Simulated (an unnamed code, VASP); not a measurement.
**One calculation of CaS, two programs**

```
Ca S
1.0
     0.00000    2.84300    2.84300
     2.84300    0.00000    2.84300
     2.84300    2.84300    0.00000
Ca S
1 1
Direct
  0.02479 0.99840 0.98078
  0.50000 0.50000 0.50000
```

Change from the starting cell: one atom moved.

Alike in both runs: task single point; functional PBEsol; k mesh 8 × 8 × 8; occupations gaussian, width 0.02 eV; no spin polarisation.

|  | VASP | unnamed code |
| --- | --- | --- |
| version | VASP 6.6.1 | unnamed code |
| potentials or method | VASP PAW PBE potentials, release 64 (Ca_sv, S) | scalar-relativistic, plane waves, PAW |
| plane-wave cutoff (eV) | 520 | 420 |
| valence electrons in the cell | 16 | 16 |

The unnamed code gave:

* gap on the k mesh at the Fermi level (eV): 2.26
* least direct gap on the mesh (eV): 3.07
* pressure (GPa): -1.5
* largest component of the traceless stress (GPa): 0.19
* rms of the force components (eV/Å): 0.160

Estimate VASP's values.

gap on the k mesh at the Fermi level (eV): 2.25; least direct gap on the mesh (eV): 3.07; pressure (GPa): -1.3; largest component of the traceless stress (GPa): 0.19; rms of the force components (eV/Å): 0.163.

Atom by atom the forces differ by 0.002 eV/Å (rms over components).

Caveats: the PAW data sets were made with another functional, which shifts forces and pressure a little (VASP). A k mesh can miss the band edges.

Time and hardware:

- unnamed code: 21 s of wall time on 1 thread (processor not recorded), started by `dft run input.yaml --threads 1 --pin off --max-ram 1331MiB --backend cpu --events-out ev --progress --plain --runs-dir out`.

Each run was timed once on a shared host, so it is rough. A run may also have computed things that aren't shown. The unnamed code was a development build.
